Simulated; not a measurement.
TlSbTe2:

```
Tl Te Sb
1.0
     2.21250    1.27739    7.76767
    -2.21250    1.27739    7.76767
     0.00000   -2.55477    7.76767
Tl Te Sb
1 2 1
Direct
  0.00000 0.00000 0.00000
  0.75700 0.75700 0.75700
  0.24300 0.24300 0.24300
  0.50000 0.50000 0.50000
```

Base run:

```yaml
Program: an electronic-structure code
Functional: HSE06 form with a typed share of exact exchange
Potentials_or_basis: built-in PAW
Cutoff: "420 eV (not typed: the program's choice for these potentials)"
k_mesh: 4 × 4 × 4
Occupations: fermi-dirac, width 0.05 eV
Spin: no spin polarisation
```

Its results: band gap on the k mesh 0.16 eV, direct; pressure 0.2 GPa; largest force 0.509 eV/Å.

After a change of settings the same cell gave: band gap on the k mesh 0.29 eV, direct; pressure 0.1 GPa; largest force 0.565 eV/Å. Which change was it?
A. screening (1/å) from 0.3 to 0.4
B. screening (1/å) from 0.3 to 0.6
C. screening (1/å) from 0.3 to 0.15

C.

Caveats: spin-orbit coupling is left out, which as a rule narrows the gap of such compounds by several tenths of an eV; the PAW data sets come from PBE, with cores solved anew for the run's functional, which leaves a small shift of forces and pressure; the thresholds are loose for stress.

Time and hardware: 6 timed runs behind this (inputs of 4 atoms) took 61 to 91 s of wall time each (median 76 s), on 2 threads of AMD EPYC 7R13 (Zen 3) or Intel Xeon 6975P-C (Granite Rapids). The hosts were shared with other jobs. The program was a development build.
